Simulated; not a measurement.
## Zr$_{2}$Cu: frozen-core PAW against all-electron methods

```
Zr Cu
1.0
    -1.61020    1.61020    5.53568
     1.61020   -1.61020    5.53568
     1.61020    1.61020   -5.53568
Zr Cu
2 1
Direct
  0.34000 0.34000 0.00000
  0.66000 0.66000 0.00000
  0.00000 0.00000 0.00000
```

Atom numbers follow the list: Zr1, Zr2, Cu3.

The cell comes from COD entry 1524981, which wasn't checked; take it as a given geometry. The listed cell was then made from it by scaling, straining or moving an atom.

Spin polarisation is left out, and whether a magnetic state lies lower isn't shown here.

All numbers are computed: DFT, LDA, PAW with the program's default frozen-core files, scalar-relativistic; DFT, LDA, all-electron LAPW, scalar-relativistic.

For PAW: a Γ-centred 14×14×14 k mesh, Fermi–Dirac smearing of 0.05 eV, cutoff 420 eV, no spin polarisation; the PAW files were made with PBE, and the program remakes their frozen cores for this functional. LAPW targets a basis error of 1 meV/atom. The runs share mesh, smearing and spin set-up. Plane-wave (PAW) pressures include the program's estimate of the Pulay term.

Stress and pressure are positive in compression.

PAW results:

| quantity | PAW |
| --- | --- |
| pressure (GPa) | -5.03 |
| stress xx (GPa) | -5.27 |
| stress zz (GPa) | -4.54 |
| force on Zr1, z (eV/Å) | 1.079 |

Task: What does all-electron LAPW give for the same quantities?

Result: 
```tsv
quantity	LAPW
pressure (GPa)	-5.02
stress xx (GPa)	-5.26
stress zz (GPa)	-4.53
force on Zr1, z (eV/Å)	1.081
```

Of two timed runs behind this (inputs of 3 atoms), the shorter took 33 s of wall time and the longer 3.3 min, on one thread of Arm Neoverse V1. Launch command: `dft run input.yaml --threads 1 --pin off --max-ram 4096MiB --backend cpu --events-out ev --progress --plain --runs-dir out`. The hosts were shared with other jobs. The program was a development build.
